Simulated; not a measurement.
## Structure relaxation of TlPd3

Level of theory: DFT PBE, scalar-relativistic, plane waves, PAW. Cutoff 420 eV, Γ-centred k mesh, Gaussian smearing, no spin polarisation in the final step.

The start is a database structure of TlPd3, space group I4/mmm (No. 139).

```
CELL_PARAMETERS angstrom
-2.07265 2.07265 7.73276
2.07265 -2.07265 7.73276
2.07265 2.07265 -7.73276
ATOMIC_POSITIONS crystal
Tl 0.87465 0.87465 0.00000
Tl 0.12535 0.12535 0.00000
Pd 0.00000 0.50000 0.50000
Pd 0.50000 0.00000 0.50000
Pd 0.75000 0.25000 0.50000
Pd 0.25000 0.75000 0.50000
Pd 0.62570 0.62570 0.00000
Pd 0.37430 0.37430 0.00000
```

Steps on the 12×12×12 mesh (8 atoms). 4 of 5 steps are shown, and the free energy counts from the last. Trial steps that were taken back and renewals of the plane-wave basis can be among the rows.

| step | ΔF (meV/atom) | V (Å³/atom) | P (GPa) | largest force component (eV/Å) |
| --- | --- | --- | --- | --- |
| 1 | 4.2 | 16.61 | 3.45 | 0.007 |
| 2 | 9.0 | 17.63 | -4.30 | 0.012 |
| 3 | 0.2 | 17.05 | -0.27 | 0.004 |
| 5 | 0.0 | 17.02 | -0.01 | 0.001 |

A final relaxation ran on a 12×12×12 mesh. The relaxed crystal, I4/mmm (No. 139):

```cif
data_structure
_symmetry_space_group_name_H-M 'I4/mmm'
_symmetry_Int_Tables_number 139
_cell_length_a 4.1798
_cell_length_b 4.1798
_cell_length_c 15.5834
_cell_angle_alpha 90.000
_cell_angle_beta 90.000
_cell_angle_gamma 90.000
_cell_volume 272.25
loop_
_atom_site_label
_atom_site_type_symbol
_atom_site_symmetry_multiplicity
_atom_site_Wyckoff_symbol
_atom_site_fract_x
_atom_site_fract_y
_atom_site_fract_z
_atom_site_occupancy
Tl1 Tl 4 e 0.50000 0.50000 0.37461 1
Pd1 Pd 4 c 0.50000 0.00000 0.00000 1
Pd2 Pd 4 d 0.00000 0.50000 0.25000 1
Pd3 Pd 4 e 0.50000 0.50000 0.12564 1
```

| Quantity | Value |
| --- | --- |
| Volume per atom | 17.02 Å³ |
| Density | 12.78 g/cm³ |
| Energy over the elements | -0.21 eV/atom |
| Gap on the 12×12×12 mesh | 0 eV (a metal) |

Energies over the elements count from the elements' standard structures at the same level, with no empirical corrections.

The final run used a 12×12×12 mesh on its 8-atom cell and 0.10 eV smearing. The k mesh leaves about 4 meV/atom of noise in metals. Spin–orbit coupling is left out.

A structure relaxed within its symmetry needn't be a true minimum.

Cost: 2 runs of about 4.7 core-minutes in all, on Intel Xeon 6975P-C (Granite Rapids) (shared hosts).